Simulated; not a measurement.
## KAuF₄: do the settings matter for the field gradients?

Cell: an entry of the Crystallography Open Database (COD) whose atoms were relaxed with PBE, the cell held.

```cif
data_KAuF4
_symmetry_space_group_name_H-M 'I4/mcm'
_symmetry_Int_Tables_number 140
_cell_length_a 5.9900
_cell_length_b 5.9900
_cell_length_c 11.3800
_cell_angle_alpha 90.000
_cell_angle_beta 90.000
_cell_angle_gamma 90.000
loop_
_atom_site_label
_atom_site_type_symbol
_atom_site_symmetry_multiplicity
_atom_site_Wyckoff_symbol
_atom_site_fract_x
_atom_site_fract_y
_atom_site_fract_z
K K 4 a 0.0000 0.0000 0.2500
Au Au 4 d 0.0000 0.5000 0.0000
F F 16 l 0.1638 0.6638 0.1199
```

One atom of each set is listed; the run and its k-mesh use a cell of 12 atoms with edges of 7.09, 7.09, 7.09 Å.

Reference run. Computed with an electronic-structure code: DFT, PBE, plane waves and PAW, scalar-relativistic, 420 eV cutoff, Γ-centred 5×5×5 k-points, Fermi–Dirac smearing 0.02 eV.

Problem. The input is changed as follows: `hamiltonian.hubbard`: not typed → {sites: [{species: Au, l: d, u_eff: 5.0}], double_counting: amf}; `scf.lower_state_search`: not typed → off. What happens to V_zz (10²¹ V/m²) and η?

Solution. 

```tsv
site	V_zz reference	η reference	V_zz changed	η changed
K	0.20	0.00	0.31	0.00
Au	-29.1	0.03	-44.0	0.03
F	22.7	0.05	20.8	0.05
```

The largest change of V_zz is on Au, from -29.1 to -44.0. In per cent, |V_zz| changes by +51 on Au, -8 on F (all sites that start above 0.5).

On the reference run: Spin–orbit coupling is left out, which by the program's warning shifts gradients at and beside heavy atoms such as Au by some per cent, and by up to a factor of two.

Of two timed runs behind this (inputs of 12 atoms), the shorter took 31 s of wall time and the longer 42 s, on one thread of Arm Neoverse V1. Launch command: `dft run input.yaml --threads 1 --pin off --max-ram 3072MiB --backend cpu --events-out ev --progress --plain --runs-dir out`. The hosts were shared, so the times are rough. The program was a development build.
